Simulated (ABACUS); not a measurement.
# I (Fmmm) in ABACUS: further runs

Aim: see how the results for I move with the level of theory and the settings. Levels: TASK, PBEsol. Tasks: single point.

Everything below comes from runs of ABACUS 3.10.1. Logs are shortened: lines on timing, memory, paths and dates and some standing lists are left out, and cuts for length are marked.

## (1) Starting point

The structure is orthorhombic, space group Fmmm (No. 69). Conventional cell: a = 4.384 Å, b = 4.731 Å, c = 7.820 Å, α = 90.00°, β = 90.00°, γ = 90.00°. I (site symmetry mmm) has 4 I at 3.23 Å as nearest neighbours.

## (2) Single point, TASK

File INPUT:

```
INPUT_PARAMETERS
suffix              I
calculation         scf
basis_type          pw
pseudo_dir          ./
symmetry            1
dft_functional      MGGA_X_TASK+LDA_C_PW
ecutwfc             82
pseudo_rcut         7
nspin               1
nbands              19
ks_solver           dav
smearing_method     fd
smearing_sigma      0.00367493
scf_thr             1e-08
scf_nmax            100
mixing_type         broyden
mixing_beta         0.7
cal_force           1
cal_stress          1
mixing_tau          1
out_chg             1
kpar                4
```

File STRU:

```
ATOMIC_SPECIES
I 126.9045 I_ONCV_PBE-1.2.upf

LATTICE_CONSTANT
1.8897261246

LATTICE_VECTORS
0.0000000000 2.3656004428 3.9098401324
2.1922454667 0.0000000000 3.9098401324
2.1922454667 2.3656004428 0.0000000000

ATOMIC_POSITIONS
Direct

I
0.0
1
0.0000000000 0.0000000000 0.0000000000 1 1 1
```

File KPT:

```
K_POINTS
0
Gamma
6 6 6 0 0 0
```

Potentials or basis: SG15 ONCV 1.2 PBE, plane waves.

Run with:

```
OMP_NUM_THREADS=1 mpirun -np 4 abacus > log
```

running log:

```text
ABACUS v3.10.1

               Atomic-orbital Based Ab-initio Computation at UStc

 ------------------------------------------------------------------------------------

 READING GENERAL INFORMATION
                           global_out_dir = OUT.I/
                           global_in_card = INPUT
                               pseudo_dir = ./
                              orbital_dir =
                                    DSIZE = 4
                                    GSIZE = 1

 READING UNITCELL INFORMATION
                                    ntype = 1
                  lattice constant (Bohr) = 1.88973
              lattice constant (Angstrom) = 1

 READING ATOM TYPE 1
                               atom label = I
                      L=0, number of zeta = 1
                      L=1, number of zeta = 1
                      L=2, number of zeta = 1
             number of atom for this type = 1

                        TOTAL ATOM NUMBER = 1
DIRECT COORDINATES
    atom                   x                   y                   z     mag                  vx                  vy                  vz
taud_I1            0.0000000000        0.0000000000        0.0000000000  0.0000        0.0000000000        0.0000000000        0.0000000000

                          Volume (Bohr^3) = 273.663
                             Volume (A^3) = 40.5526

 Lattice vectors: (Cartesian coordinate: in unit of a_0)
                   +0             +2.3656            +3.90984
             +2.19225                  +0            +3.90984
             +2.19225             +2.3656                  +0
 Reciprocal vectors: (Cartesian coordinate: in unit of 2 pi/a_0)
            -0.228077           +0.211363           +0.127882
            +0.228077           -0.211363           +0.127882
            +0.228077           +0.211363           -0.127882
 The esolver type has been set to : ksdft_pw

                PAO radial cut off (Bohr) = 7

 Read in pseudopotential file is I_ONCV_PBE-1.2.upf
                     pseudopotential type = NC
          exchange-correlation functional = PBE
                 nonlocal core correction = 0
                        valence electrons = 17
                                     lmax = 2
                           number of zeta = 0
                     number of projectors = 6
                           L of projector = 0
                           L of projector = 0
                           L of projector = 1
                           L of projector = 1
                           L of projector = 2
                           L of projector = 2
 XC functional updated to : MGGA_X_TASK+LDA_C_PW
          exchange-correlation functional = MGGA_X_TASK+LDA_C_PW
     initial pseudo atomic orbital number = 0

 SETUP THE ELECTRONS NUMBER
             electron number of element I = 17
       total electron number of element I = 17
            AUTOSET number of electrons:  = 17
                           occupied bands = 9
                                   NBANDS = 19
                                   NLOCAL = 9

%%%%%%%%%%%%%%%%%%%%%%%%%%%%%%%%%%%%%%%%%%%%%%%%%%%%%%%%%%%%%%%%%%%%%%%%%%%%%%%%%%%%%%%%%%%%%%%%%%%%%%%%%%
 Warning: the number of valence electrons in pseudopotential > 7 for I: [Kr] 4d10 5s2 5p5
 Pseudopotentials with additional electrons can yield (more) accurate outcomes, but may be less efficient.
 If you're confident that your chosen pseudopotential is appropriate, you can safely ignore this warning.
%%%%%%%%%%%%%%%%%%%%%%%%%%%%%%%%%%%%%%%%%%%%%%%%%%%%%%%%%%%%%%%%%%%%%%%%%%%%%%%%%%%%%%%%%%%%%%%%%%%%%%%%%%

 SETUP THE PLANE WAVE BASIS
 energy cutoff for charge/potential (unit:Ry) = 328
            fft grid for charge/potential = [ 50, 50, 36 ]
                        fft grid division = [ 1, 1, 1 ]
        big fft grid for charge/potential = [ 50, 50, 36 ]
                                     nbxx = 90000
                                     nrxx = 90000

 SETUP PLANE WAVES FOR CHARGE/POTENTIAL
                    number of plane waves = 27469
                         number of sticks = 1271

 PARALLEL PW FOR CHARGE/POTENTIAL
     PROC   COLUMNS(POT)             PW
        1           1271          27469
 --------------- sum -------------------
        1           1271          27469
                            number of |g| = 3712
                                  max |g| = 29.6594
                                  min |g| = 0

----------- Double Check Mixing Parameters Begin ------------
mixing_type: broyden
mixing_beta: 0.7
mixing_gg0: 1
mixing_gg0_min: 0.1
mixing_ndim: 8
----------- Double Check Mixing Parameters End ------------

[... 23 lines left out ...]
Original cell was already a primitive cell.
                        ROTATION MATRICES = 8
              PURE POINT GROUP OPERATIONS = 8
                   SPACE GROUP OPERATIONS = 8
                                       C2 = 3
                                       C3 = 0
                                       C4 = 0
                                       C6 = 0
                                       S1 = 3
                                       S3 = 0
                                       S4 = 0
                                       S6 = 0
                              POINT GROUP = D_2h
                                       C2 = 3
                                       C3 = 0
                                       C4 = 0
                                       C6 = 0
                                       S1 = 3
                                       S3 = 0
                                       S4 = 0
                                       S6 = 0
               POINT GROUP IN SPACE GROUP = D_2h

 SETUP K-POINTS
                                    nspin = 1
                   Input type of k points = Monkhorst-Pack(Gamma)
                                   nkstot = 216
                       right hand lattice = 1
(for reciprocal lattice: )
                             BRAVAIS TYPE = 9
                     BRAVAIS LATTICE NAME = 09. Orthorhombic I (body-centered)
                                    ibrav = 9
                       right hand lattice = 1
(for k-lattice: )
                             BRAVAIS TYPE = 9
                     BRAVAIS LATTICE NAME = 09. Orthorhombic I (body-centered)
                                    ibrav = 9
                       right hand lattice = 1
                        ROTATION MATRICES = 8
                               nkstot_ibz = 46
K-POINTS REDUCTION ACCORDING TO SYMMETRY
     IBZ    DIRECT_X    DIRECT_Y    DIRECT_Z  WEIGHT  ibz2bz
       1  0.00000000  0.00000000  0.00000000  0.0046       0
       2  0.16666667  0.16666667  0.16666667  0.0370       1
       3  0.33333333  0.33333333  0.33333333  0.0370       2
       4  0.50000000  0.50000000  0.50000000  0.0185       3
       5  0.16666667  0.16666667  0.00000000  0.0093       7
       6  0.33333333  0.33333333  0.16666667  0.0370       8
[... 22 lines left out ...]
      29  0.50000000  0.33333333 -0.33333333  0.0370      62
      30  0.50000000  0.33333333 -0.16666667  0.0093      63
[... 16 further k points ...]

                               nkstot now = 46
[... K-POINTS DIRECT COORDINATES: 46 rows ...]

           k-point number in this process = 12
       minimum distributed K point number = 11
[... stars of the k points ...]

[... K-POINTS CARTESIAN COORDINATES: 12 rows ...]

[... K-POINTS DIRECT COORDINATES: 12 rows ...]

 SETUP PLANE WAVES FOR WAVE FUNCTIONS
     energy cutoff for wavefunc (unit:Ry) = 82
              fft grid for wave functions = [ 50, 50, 36 ]
                    number of plane waves = 4103
                         number of sticks = 357

 PARALLEL PW FOR WAVE FUNCTIONS
     PROC   COLUMNS(POT)             PW
        1            357           4103
 --------------- sum -------------------
        1            357           4103

 SETUP NONLOCAL PSEUDOPOTENTIALS IN PLANE WAVE BASIS
 I non-local projectors:
 projector 1 L=0
 projector 2 L=0
 projector 3 L=1
 projector 4 L=1
 projector 5 L=2
 projector 6 L=2
      TOTAL NUMBER OF NONLOCAL PROJECTORS = 18

 Init Non-Local PseudoPotential table :
 Init Non-Local-Pseudopotential done.

                                     npwx = 3447

 -------------------------------------------
 SELF-CONSISTENT
 -------------------------------------------
                                 init_chg = atomic

 PW ALGORITHM --------------- ION=   1  ELEC=   1--------------------------------
 Notice: Threshold on eigenvalues was too large.
 hsover_error=0.17 > DRHO=0.0261981
 Origin diag ethr = 0.01
 New diag ethr = 0.000154106

 Density error is 0.0253273684487
                          Error Threshold = 0.000154106240867
----------------------------------------------------------
     Energy           Rydberg                 eV
----------------------------------------------------------
 E_KohnSham     -194.8167553330      -2650.6179384005
 E_Harris       -193.2955248338      -2629.9205356407
 E_Fermi        0.5558260128         7.5624008712
----------------------------------------------------------
[... 87 lines left out ...]
 Density error is 2.12145525641e-09
                          Error Threshold = 7.66617973113e-11
----------------------------------------------------------
     Energy           Rydberg                 eV
----------------------------------------------------------
 E_KohnSham     -195.4844025022      -2659.7017441547
 E_KS(sigma->0) -195.4840583213      -2659.6970613343
 E_Harris       -195.4840900226      -2659.6974926522
 E_band         -23.3529694404       -317.7334496090
 E_one_elec     -106.5268378877      -1449.3719851945
 E_Hartree      52.8331635566        718.8320677351
 E_xc           -16.7352404295       -227.6946272418
 E_Ewald        -125.0547993798      -1701.4578338127
 E_entropy(-TS) -0.0006883617        -0.0093656408
 E_descf        0.0000000000         0.0000000000
 E_exx          0.0000000000         0.0000000000
 E_Fermi        0.5491971271         7.4722102533
----------------------------------------------------------

 charge density convergence is achieved
 final etot is -2659.7017442 eV
 EFERMI = 7.4722102533 eV

 STATE ENERGY(eV) AND OCCUPATIONS    NSPIN == 1
 1/12 kpoint (Cartesian) = 0.0000 0.0000 0.0000 (3431 pws)
       1       -33.0907     0.00925926
       2       -32.9905     0.00925926
       3       -32.6885     0.00925926
       4       -32.6476     0.00925926
       5       -32.6037     0.00925926
       6       -8.85001     0.00925926
[... 104 lines left out ...]
       6       -8.41350      0.0740741
[... 11 lines left out ...]
      18        33.7884        0.00000
      19        34.6408        0.00000

[... levels at 6 further k points ...]

------------------------------------------------------------------------------------------
 TOTAL-FORCE (eV/Angstrom)
------------------------------------------------------------------------------------------
                        I1         0.0000000000         0.0000000000         0.0000000000
------------------------------------------------------------------------------------------

----------------------------------------------------------------
 TOTAL-STRESS (KBAR)
----------------------------------------------------------------
      2101.8087261923         0.0000000000        -0.0000000000
        -0.0000000000      2129.8472589937        -0.0000000000
         0.0000000000         0.0000000000      1884.5312755872
----------------------------------------------------------------
 TOTAL-PRESSURE: 2038.729087 KBAR

 --------------------------------------------
 !FINAL_ETOT_IS -2659.7017441547081944 eV
 --------------------------------------------
```

Run time: 1.9 min. Hardware: 4 MPI ranks of Intel Xeon Platinum 8223CL at 3.00GHz (Skylake/Cascade Lake), shared host; peak memory 0.44 GiB.

What came out:

| Property | Result |
| --- | --- |
| Free energy | -2659.7017 eV |
| Pressure | 203.9 GPa |
| Band gap on the k mesh | none (metal or under the smearing width) |

Stress tensor (GPa, compression positive):
```
210.18   0.00   0.00
  0.00 212.98   0.00
  0.00   0.00 188.45
```

Levels at points of the mesh, in eV from the Fermi level:
```csv
k point,band 5,band 6,band 7,band 8,band 9,band 10,band 11,band 12,band 13,band 14
"(0.00, 0.00, 0.00)",-40.08,-16.32,-2.39,0.89,1.32,9.15,14.06,14.53,18.41,18.85
"(0.50, 0.50, 0.50)",-40.04,-14.70,-5.26,-2.07,1.94,9.61,15.91,17.11,17.70,18.96
"(0.50, 0.50, 0.00)",-40.07,-16.05,-4.32,0.67,1.13,12.93,13.81,16.84,19.98,22.28
"(0.50, 0.00, 0.50)",-40.02,-13.27,-4.37,-3.54,-0.81,8.95,11.85,15.31,16.50,17.04
"(0.00, 0.50, 0.50)",-40.02,-13.23,-4.08,-3.82,-1.09,8.87,10.87,16.15,17.31,17.74
```

Caveat: the pressure on the cell as given is tens of GPa; the potentials were made for another functional, which shifts forces and pressure; an odd number of electrons without spin polarisation forces a metal; a magnetic or distorted state may lie lower. Spin-orbit coupling is left out, which matters for the levels of I.

## (3) Single point, PBEsol

File run_abacus.py:

```python
"""ABACUS run from a structure file: ASE reads it, the script writes STRU, KPT and INPUT."""
import re
import subprocess
from ase.io import read
from ase.units import Bohr

atoms = read("I.xyz")
atoms = atoms[(-atoms.numbers).argsort(kind="stable")]  # ABACUS lists atoms element by element
pseudo = {'I': 'I.upf'}
orbital = {'I': 'I_confined-atom_8au_2s2p1d.orb'}
magmoms = None
kmesh = [8, 8, 8]
params = {
    'suffix': 'I',
    'calculation': 'scf',
    'basis_type': 'lcao',
    'pseudo_dir': './',
    'orbital_dir': './',
    'symmetry': 1,
    'dft_functional': 'pbesol',
    'ecutwfc': 100,
    'pseudo_rcut': 10,
    'nspin': 1,
    'nbands': 13,
    'ks_solver': 'scalapack_gvx',
    'smearing_method': 'fd',
    'smearing_sigma': 0.00367493,
    'scf_thr': 1e-07,
    'scf_nmax': 100,
    'mixing_type': 'broyden',
    'mixing_beta': 0.7,
    'cal_force': 1,
    'cal_stress': 1,
    'out_mul': 1,
    'out_chg': 1,
}

symbols = atoms.get_chemical_symbols()
elements = list(dict.fromkeys(symbols))
lines = ["ATOMIC_SPECIES"] + [f"{e} {atoms.get_masses()[symbols.index(e)]:.4f} {pseudo[e]}" for e in elements]
if orbital:
    lines += ["", "NUMERICAL_ORBITAL"] + [orbital[e] for e in elements]
lines += ["", "LATTICE_CONSTANT", f"{1 / Bohr:.10f}", "", "LATTICE_VECTORS"]
lines += [" ".join(f"{x:.10f}" for x in v) for v in atoms.cell]
lines += ["", "ATOMIC_POSITIONS", "Direct"]
for e in elements:
    lines += ["", e, "0.0", str(symbols.count(e))]
    for i, p in enumerate(atoms.get_scaled_positions(wrap=False)):
        if symbols[i] == e:
            mag = "" if magmoms is None else " mag " + " ".join(str(x) for x in (magmoms[i] if isinstance(magmoms[i], list) else [magmoms[i]]))
            lines.append(" ".join(f"{x:.10f}" for x in p) + " 1 1 1" + mag)
open("STRU", "w").write("\n".join(lines) + "\n")
open("KPT", "w").write("K_POINTS\n0\nGamma\n%d %d %d 0 0 0\n" % tuple(kmesh))
open("INPUT", "w").write("INPUT_PARAMETERS\n" + "".join(f"{k:<20s}{v}\n" for k, v in params.items()))

done = subprocess.run(['mpirun', '-np', '4', 'abacus'])
if done.returncode:
    raise SystemExit(done.returncode)
log = open("OUT.I/running_scf.log").read()
print("final energy (eV):", re.findall(r"FINAL_ETOT_IS (\S+)", log))
```

File I.xyz:

```xyz
1
Lattice="0.0000000000 2.3656004428 3.9098401324 2.1922454667 0.0000000000 3.9098401324 2.1922454667 2.3656004428 0.0000000000" Properties=species:S:1:pos:R:3 pbc="T T T"
I      0.0000000000      0.0000000000      0.0000000000
```

Potentials or basis: PseudoDojo NC SR 0.5 PBE standard, DZP LCAO (the cutoffs set its grid).

Run with:

```
OMP_NUM_THREADS=1 python run_abacus.py > log
```

It took 3.4 s on 4 MPI ranks of Intel Xeon Platinum 8488C (Sapphire Rapids), shared host; peak memory 0.36 GiB.

It converged, with:

| Property | Result |
| --- | --- |
| Free energy | -350.8835 eV |
| Pressure | -0.2 GPa |
| Band gap on the k mesh | none (metal or under the smearing width) |

Stress tensor (GPa, compression positive):
```
-0.07  0.00  0.00
 0.00 -0.14  0.00
 0.00  0.00 -0.50
```

Levels at points of the mesh, in eV from the Fermi level:
| k point | band 1 | band 2 | band 3 | band 4 | band 5 | band 6 | band 7 | band 8 | band 9 |
| --- | --- | --- | --- | --- | --- | --- | --- | --- | --- |
| (0.00, 0.00, 0.00) | -13.84 | -1.78 | 0.85 | 1.14 | 5.05 | 7.48 | 8.60 | 13.10 | 13.67 |
| (0.50, 0.50, 0.50) | -12.36 | -5.26 | -1.57 | 1.76 | 5.47 | 9.26 | 11.53 | 12.39 | 13.11 |
| (0.50, 0.50, 0.00) | -13.59 | -3.98 | 0.62 | 0.93 | 7.03 | 7.74 | 10.74 | 15.60 | 15.86 |
| (0.50, 0.00, 0.50) | -11.02 | -4.41 | -3.46 | -0.30 | 4.15 | 7.29 | 9.89 | 12.40 | 14.09 |
| (0.00, 0.50, 0.50) | -10.98 | -4.09 | -3.77 | -0.60 | 4.12 | 6.43 | 10.67 | 13.69 | 13.69 |

Caveat: the atomic orbitals were generated for these runs and aren't a published set; the potentials were made for another functional, which shifts forces and pressure; the basis of atomic orbitals isn't converged, which shifts pressures, moduli and gaps; an odd number of electrons without spin polarisation forces a metal; a magnetic or distorted state may lie lower.
